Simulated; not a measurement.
Crystal: TiSi.

```
Ti Si
1.0
     3.79895    0.00000    0.00000
     0.00000    1.80670    2.13948
     0.00000   -1.80670    2.13948
Ti Si
1 1
Cartesian
  0.0000 0.0000 0.1919
  1.8995 0.0000 2.3819
```

The cell comes from a database or a generator and needn't be the stable form of this composition.

```yaml
Program: an electronic-structure code
Task: single point
Functional: PBEsol
Potentials_or_basis: all-electron LAPW, scalar-relativistic
Cutoff: 237 eV (chosen from the basis error)
Basis_error_allowed: 0.001 eV/atom
k_mesh: 7 × 10 × 10
Occupations: fermi-dirac, width 0.05 eV
Spin: no spin polarisation
```

On this cell: pressure -4.5 GPa; largest force 0.042 eV/Å; band gap on the k mesh none (metal or under the smearing width).

The same run follows on a disturbed copy (atoms moved at random, drawn with an rms of 0.05 Å):

```
CELL_PARAMETERS angstrom
3.79895 0.00000 0.00000
0.00000 1.80670 2.13948
0.00000 -1.80670 2.13948
ATOMIC_POSITIONS crystal
Ti 0.00184 0.04529 0.05944
Si 0.50296 0.55585 0.56563
```

What does the disturbed cell give?

The energy (extrapolated to zero smearing) moves by -0.1 meV/atom; pressure -4.5 GPa; largest force 0.067 eV/Å; band gap on the k mesh none (metal or under the smearing width).

Forces in eV/Å, atoms in the order of the input:
```
Ti   0.035  0.049  0.029
Si  -0.035 -0.049 -0.029
```

Stress tensor (GPa, compression positive):
```
-3.84  0.01  0.01
 0.01 -4.20  0.00
 0.01  0.00 -5.44
```

Run times: of two timed runs behind this (PBEsol single point; inputs of 2 atoms), the shorter needed 25 s of wall time and the longer 66 s, on one thread of Arm Neoverse V1. Launch command: `dft run input.yaml --threads 1 --pin off --max-ram 3072MiB --backend cpu --events-out ev --progress --plain --runs-dir out`. The hosts were shared with other jobs. The program was a development build.
